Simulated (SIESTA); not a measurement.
**AgPt: equation of state with LDA**

The system is AgPt.

```xyz
2
Lattice="2.7830 0.0000 0.0000 -1.3915 2.4102 0.0000 0.0000 0.0000 4.7951" Properties=species:S:1:pos:R:3 pbc="T T T"
Pt    1.3915    0.8034    0.0000
Ag    0.0000    0.0000    2.3976
```

The cell comes from a database or a generator and needn't be the stable form of this composition.

| Property | Result |
| --- | --- |
| Program | SIESTA 5.4.2 |
| Task | equation of state |
| Functional | LDA |
| Potentials or basis | PseudoDojo 0.4 standard (LDA files) |
| Basis | DZP (energy shift 0.003 Ry; two zetas on semicore shells) |
| Grid cutoff | 800 Ry |
| Energy shift | 0.003 Ry |
| k mesh | 11 × 11 × 6 |
| Occupations | fermi-dirac, width 0.05 eV |
| Spin | no spin polarisation |

- Equilibrium volume: 15.40 Å³/atom
- Bulk modulus at fixed shape and positions: 223 GPa
- Pressure derivative of the bulk modulus: 5.7

Energy against volume, from the lowest point:
| volume (Å³/atom) | energy (meV/atom) |
| --- | --- |
| 15.117 | 3.54 |
| 15.439 | 0.00 |
| 15.760 | 5.62 |
| 16.082 | 19.22 |
| 16.404 | 39.77 |
| 16.725 | 66.29 |
| 17.047 | 98.03 |

All runs of the series together: 11 min on 1 thread of Intel(R) Xeon(R) Platinum 8488C (Sapphire Rapids) (shared host).

Caveat: short orbitals over semicore shells can move pressures by several GPa; the cell was scaled at fixed shape and fractional positions, which overstates the stiffness of a crystal with free parameters, most of all of layers and chains; the basis of atomic orbitals isn't converged, which shifts pressures, moduli and gaps. Spin-orbit coupling is left out, which matters for the levels of Pt.
